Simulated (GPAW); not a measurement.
The system is YSb.

```
CELL_PARAMETERS angstrom
0.00000 3.09500 3.09500
3.09500 0.00000 3.09500
3.09500 3.09500 0.00000
ATOMIC_POSITIONS crystal
Sb 0.00000 0.00000 0.00000
Y 0.50000 0.50000 0.50000
```

```yaml
Program: GPAW 26.7.0
Task: single point
Functional: PBEsol
Potentials_or_basis: PAW data sets generated in the run's folder for this functional
Cutoff: 600 eV
Basis: pw
k_mesh: 8 × 8 × 8
Occupations: fermi-dirac, width 0.05 eV
Spin: no spin polarisation
```

On this cell: pressure -2.3 GPa; largest force zero by symmetry; band gap on the k mesh none (metal or under the smearing width).

The same run follows on a disturbed copy (atoms moved at random, drawn with an rms of 0.05 Å):

```
Sb Y
1.0
     0.00000    3.09500    3.09500
     3.09500    0.00000    3.09500
     3.09500    3.09500    0.00000
Sb Y
1 1
Direct
  0.99456 0.00094 0.99519
  0.50423 0.49907 0.50558
```

Q: What changes?

A: The energy (extrapolated to zero smearing) moves by +6.0 meV/atom; pressure -2.2 GPa; largest force 0.335 eV/Å; band gap on the k mesh none (metal or under the smearing width).

Forces on the atoms (eV/Å):
```
Sb   0.122  0.291  0.112
Y   -0.122 -0.291 -0.112
```

Stress tensor (GPa, compression positive):
```
-2.31 -0.05 -0.02
-0.05 -2.09 -0.04
-0.02 -0.04 -2.32
```

Cost: of two timed runs behind this (PBEsol single point; inputs of 2 atoms), the shorter took 14 s of wall time and the longer 91 s, on one thread of Intel Xeon 6975P-C (Granite Rapids). The hosts were shared with other jobs.
